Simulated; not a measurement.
Runs of the program on HfH2. The structure is tetragonal, space group I4/mmm (No. 139). The conventional cell has a = 3.478 Å, b = 3.478 Å, c = 4.361 Å, α = 90.00°, β = 90.00°, γ = 90.00°. Hf (site symmetry 4/mmm) is surrounded by 8 H at 2.05 Å. Around H (site symmetry -4m2) lie 4 Hf at 2.05 Å and 2 H at 2.18 Å.

| screening (1/Å) | share of exact exchange | gap on the mesh (eV) | pressure (GPa) |
| --- | --- | --- | --- |
| 0.4 | 0.25 | none | -1.9 |
| 0.2 | 0.15 | none | -1.7 |
| 0.2 | 0.2 | none | -2.1 |
| 0.2 | 0.25 | none | (b) |
| 0.2 | 0.5 | none | -4.3 |
| 0.2 | 0.05 | none | (c) |
| 0.2 | 0.1 | none | (a) |
| 0.2 | 0.4 | none | -3.6 |
| 0.6 | 0.25 | none | -1.4 |
| 0.2 | 0.3 | none | -2.8 |

Alike in all rows: task single point; level HSE06 form with a typed share of exact exchange; potentials or basis built-in PAW; no spin polarisation; cell as given; k mesh 6 × 6 × 6; cutoff (eV) 420; smearing fermi-dirac 0.05 eV; the mesh is coarse, so values aren't converged.

Question: Estimate the missing entries.

Answer: (a) -1.3; (b) -2.5; (c) -0.8.

Caveats: all runs use coarse meshes; the PAW data sets come from PBE, with cores solved anew for the run's functional, which leaves a small shift of forces and pressure; the thresholds are loose for stress.

A k mesh can miss the band edges, and the runs leave out spin-orbit coupling on Hf.

A gap of «none» marks a metal or a gap under the smearing width.

Time and hardware: 10 timed runs behind this (inputs of 3 atoms) needed 29 to 37 s of wall time each (median 35 s), on 2 threads of Intel Xeon at 2.7 GHz. Launch command: `dft run input.yaml --threads 2 --pin off --max-ram 5632MiB --backend cpu --events-out ev --progress --plain --runs-dir out`. The hosts were shared, so the times are rough. The program was a development build.
